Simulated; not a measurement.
## In: the effect of functional

In:

```
In
1.0
     3.37938    0.00000    0.00000
    -1.68969    2.92663    0.00000
     0.00000    0.00000    5.58164
In
2
Direct
  0.66667 0.33333 0.75000
  0.33333 0.66667 0.25000
```

This isn't the form of In at room conditions, which is tetragonal.

The cell isn't the ideal one: volume scaled by 1.04.

Alike in all runs:

* Program: an electronic-structure code
* Task: single point
* Potentials or basis: all-electron LAPW, scalar-relativistic
* Cutoff: 162 eV (chosen from the basis error)
* Basis error allowed: 0.001 eV/atom
* k mesh: 9 × 9 × 5
* Occupations: fermi-dirac, width 0.05 eV
* Spin: no spin polarisation

```csv
functional,pressure (GPa)
LDA,-3.9
PBEsol,-2.6
r2SCAN,?
```

Q: What does the run with functional r2SCAN give?

A: Pressure -1.6 GPa.

Runs at the PBE level aren't shown here.

Wall times with 2 atoms in the input: LDA single point, 6.4 s; PBEsol single point, 12 s; r2SCAN single point, 13 s. They ran on one thread of Intel Xeon at 2.7 GHz. This isn't a like-for-like benchmark. The hosts were shared with other jobs. The program was a development build.
